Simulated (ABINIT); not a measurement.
The system is SiC (Moissanite 3C).

```xyz
2
Lattice="0.0000 2.1790 2.1790 2.1790 0.0000 2.1790 2.1790 2.1790 0.0000" Properties=species:S:1:pos:R:3 pbc="T T T"
Si    0.0000    0.0000    0.0000
C     3.2685    3.2685    3.2685
```

Base run:

| Quantity | Value |
| --- | --- |
| Program | ABINIT 10.8.3 (patched build) |
| Functional | r2SCAN |
| Potentials or basis | PseudoDojo NC SR PBE v0.5 stringent |
| Cutoff | 1333 eV |
| k mesh | 10 × 10 × 10 |
| Occupations | fermi-dirac, width 0.05 eV |
| Spin | no spin polarisation |

Its results: band gap on the k mesh 1.61 eV, indirect (least direct gap 5.04 eV); pressure 3.6 GPa.

Question: After a change of settings the same cell gave: band gap on the k mesh 1.70 eV, indirect (least direct gap 5.03 eV); pressure 0.8 GPa. Which change was it?
A. functional from r2SCAN to LDA-VWN; potentials or basis from PseudoDojo NC SR PBE v0.5 stringent to JTH PAW LDA v2.0; cutoff from 1333 eV to 544 eV
B. potentials or basis from PseudoDojo NC SR PBE v0.5 stringent to JTH PAW LDA v2.0; cutoff from 1333 eV to 653 eV
C. functional from r2SCAN to BP86; potentials or basis from PseudoDojo NC SR PBE v0.5 stringent to PseudoDojo NC SR PBE v0.4.1 standard; cutoff from 1333 eV to 1116 eV
D. functional from r2SCAN to HCTH407; potentials or basis from PseudoDojo NC SR PBE v0.5 stringent to PseudoDojo NC SR PBE v0.4.1 standard; cutoff from 1333 eV to 1116 eV

Answer: B.

Caveats: a meta-GGA on potentials with a model core is unreliable (some runs); the potentials were made for another functional, which shifts forces and pressure (some runs); the PAW data sets were made with another functional, which shifts forces and pressure a little (some runs).

Runs at the PBE level aren't shown here.

Timing: 9 timed runs behind this (inputs of 2 atoms) needed 20 s to 12 min of wall time each (median 54 s), on one thread of Arm Neoverse V1. Among them: LDA-VWN band structure (2 runs), 20 to 57 s each; HCTH407 band structure, 53 s; BP86 band structure, 54 s; r2SCAN band structure (3 runs), 2.8 to 12 min each. Launch command: `abinit run.abi > log 2>&1`. Each time covers all that its run computed. The hosts were shared with other jobs, which can slow a run.
